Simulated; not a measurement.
## ZnS: from supercell energies to defect levels (N interstitial)

The calculation used DFT PBE, scalar-relativistic, plane waves, PAW. Run with 420 eV cutoff, 3×3×3 k-mesh, Gaussian smearing of 0.01 eV, collinear spin in charge 0, -2 alone.

Host crystal, relaxed:

```
Zn S
1.0
     0.00000    2.72115    2.72115
     2.72115    0.00000    2.72115
     2.72115    2.72115    0.00000
Zn S
1 1
Cartesian
  0.0000 0.0000 0.0000
  1.3606 1.3606 1.3606
```

The N interstitial was set at (0.500, 0.500, 0.500) of the host cell, in a supercell of 32 sites (645 Å³), relaxed at fixed cell in each charge q. The host's Kohn–Sham gap is 2.02 eV and its static dielectric constant 9.4 (mean). For each charge: the supercell's free energy over the neutral one with q electrons exchanged at the valence band top, F(q) − F(0) + qE_v; the image-charge term; and the term that aligns the potential far from the defect with the host's.

```tsv
q	F(q) − F(0) + qE_v (eV)	image charge (eV)	alignment (eV)
0	0.000	0.000	0.000
-1	2.338	0.257	-0.119
-2	3.355	1.027	-0.296
```

Problem. Add the terms and find the levels between neighbouring charges, ε(q/q′) = [A(q′) − A(q)]/(q − q′), with and without the two corrections.

Solution. A(q): 0.000 eV for 0, 2.475 eV for -1, 4.086 eV for -2.
| level | corrected (eV over E_v) | uncorrected (eV) |
| --- | --- | --- |
| (0/-1) | 2.48 | 2.34 |
| (-1/-2) | 1.61 | 1.02 |

As a check, a point charge in a simple cubic cell of this volume has q²αe²/(2εL) = 0.252 q² eV (e² = 14.40 eV Å, α = 2.837, L = 8.64 Å); the shape of the real cell can change it somewhat. The term grows as q², so it pushes donor levels down and acceptor levels up. The program doubts the alignment for q = -1, -2, so levels beside it are uncertain by about that term.

Problem. Which of these charges is lowest with the Fermi level at the valence band top, at mid-gap and at the conduction band bottom?

Solution. The line A(q) + qE_F that lies lowest gives the charge: 0 at E_F = 0.00 eV, 0 at E_F = 1.01 eV, 0 at E_F = 2.02 eV. The level (0/-1) lies above (-1/-2), so charge -1 is never the lowest: a negative-U pattern, with a direct (0/-2) level at 2.04 eV, outside this gap. (0/-1) falls outside this Kohn–Sham gap, so the change of charge isn't reached within it; the real gap is usually wider and may hold a localised level, while a level that comes from a carrier in the host's bands only marks the band edge and moves with it. In charge -1, -2 the cell has partly filled levels, from a carrier spread over the host's bands, a defect level that the small cell broadens into a band, or a degenerate defect level that the symmetric start can't split, so the levels beside it are doubtful. Charges beyond those computed could lie lower near the band edges.

Problem. The neutral defect forms at 6.33 eV with atoms taken from and returned to the elements. What are the formation energies at those three Fermi levels, and what share of sites would hold the defect at 1200 K with E_F at mid-gap, if the host still stood at that temperature?

Solution. E_f = E_f(0) + A(q) + qE_F = 6.33, 6.33, 6.33 eV. In the dilute limit the share is exp(−E_f/k_BT) = exp(−6.325/0.1034) = 2.7×10⁻²⁷, leaving out degeneracy and vibrational entropy. This is the N-rich limit; a poorer supply of N, or a competing compound of it, raises E_f. The small cell and the narrow Kohn–Sham gap leave errors of tenths of an eV or more, which change the share by orders of magnitude.

Cost: 4 runs of about 69 core-minutes in all, on Arm Neoverse N1 (shared hosts).